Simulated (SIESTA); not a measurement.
Runs of SIESTA 5.4.2 on Ag3Au2. The cell holds a slab with vacuum, 5 atoms: a = 2.915 Å, b = 2.915 Å, c = 24.461 Å, α = 90.00°, β = 90.00°, γ = 120.00°. 

| potentials or basis | gap on the mesh (eV) | largest force (eV/Å) | work function (eV) |
| --- | --- | --- | --- |
| PseudoDojo 0.4 standard (PBE files), DZP (energy shift 0.003 Ry; two zetas on semicore shells) | none | 0.26 | 4.73 |
| PseudoDojo 0.4 standard (PBE files), TZDP (energy shift 0.003 Ry; two zetas on semicore shells) | none | (a) | 4.60 |
| PseudoDojo 0.4 standard (PBE files), DZDP (energy shift 0.003 Ry; two zetas on semicore shells) | none | 0.27 | 4.62 |
| PseudoDojo 0.4 standard (PBE files), DZ (energy shift 0.003 Ry; two zetas on semicore shells) | none | (b) | 4.88 |
| PseudoDojo 0.4 standard (PBE files), SZ (energy shift 0.003 Ry) | none | 1.14 | 1.61 |
| PseudoDojo 0.4 standard (PBE files), SZP (energy shift 0.003 Ry) | none | 0.20 | 4.86 |
| PseudoDojo 0.4 standard (PBE files), TZP (energy shift 0.003 Ry; two zetas on semicore shells) | none | 0.22 | (c) |

Alike in all rows: task band structure; level PBE; no spin polarisation; cell as given; k mesh 10 × 10 × 1; smearing fermi-dirac 0.05 eV; grid cutoff 800 Ry; energy shift 0.003 Ry.

Problem. Fill in the values left out.

Solution. (a) 0.25; (b) 0.37; (c) 4.68.

Caveats: spin-orbit coupling is left out, which moves the levels of the heavy elements; the basis of atomic orbitals isn't converged, which shifts pressures, moduli and gaps; the basis has no polarisation orbitals (some runs).

A k mesh can miss the band edges, and the runs leave out spin-orbit coupling on Ag, Au.

A gap of «none» marks a metal or a gap under the smearing width.

Cost: 7 timed runs behind this (PBE band structure; inputs of 5 atoms) took 34 s to 3.4 min of wall time each (median 1.8 min), on one thread of Arm Neoverse V1. Launch command of the longest: `siesta < Ag3Au2.fdf > Ag3Au2.out 2>&1`. The hosts were shared with other jobs, which can slow a run.
